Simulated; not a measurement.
## Several inputs for P2O3

Cell: a Materials Project structure (computed, not necessarily an observed phase), atoms as given.

Space group P2_1/m (No. 11); a = 6.6612, b = 8.4871, c = 7.1844 Å, β = 108.35°.

```csv
site,Wyckoff,site symmetry,x,y,z
P1,4f,1,0.7485,0.9249,0.8653
P5,2e,m,0.6385,0.2500,0.3592
P7,2e,m,0.2604,0.2500,0.4957
O9,2e,m,0.1812,0.2500,0.0298
O11,4f,1,0.8113,0.9008,0.6602
O15,4f,1,0.4865,0.9007,0.7776
O17,2e,m,0.4788,0.7500,0.4674
```

One atom of each set is listed.

Reference run. All values are calculated (DFT, PBE, plane waves and PAW, scalar-relativistic, 420 eV cutoff, Γ-centred 4×3×4 k-points, Fermi–Dirac smearing 0.02 eV), not measured.

It gives V_zz (10²¹ V/m²) P7 -16.07 (η 0.01), O9 11.64 (η 0.48), among others. Each of these runs changes the input as listed (caps on SCF iterations aside):

A. basis.ecutwfc: not typed → 33.1 Ry; kpoints.mp_grid.grid: [4, 3, 4] → [2, 2, 2]
B. hamiltonian.xc: pbe → revpbe

Problem. Which of these changes matter for the gradients?

Solution. 

| run | P7 V_zz (η) | O9 V_zz (η) | largest change of a gradient tensor, all atoms | note |
| --- | --- | --- | --- | --- |
| A | -16.07 (0.01) | 11.65 (0.48) | 0.03 | converged; mesh coarser than the reference's |
| B | -16.15 (0.01) | 11.76 (0.48) | 0.15 | converged |

Run B moves them most, on O17 (V_zz from 11.51 to 11.65).

Run A changes basis.ecutwfc, kpoints.mp_grid.grid together, so the table can't tell their shares apart.

Timing: 3 timed runs behind this (inputs of 20 atoms) took 9.6 to 25 s of wall time each, on one thread of AMD EPYC 9R45 (Zen 5). Launch command: `dft run input.yaml --threads 1 --pin off --max-ram 2560MiB --backend cpu --events-out ev --progress --plain --runs-dir out`. The hosts were shared with other jobs. The program was a development build.
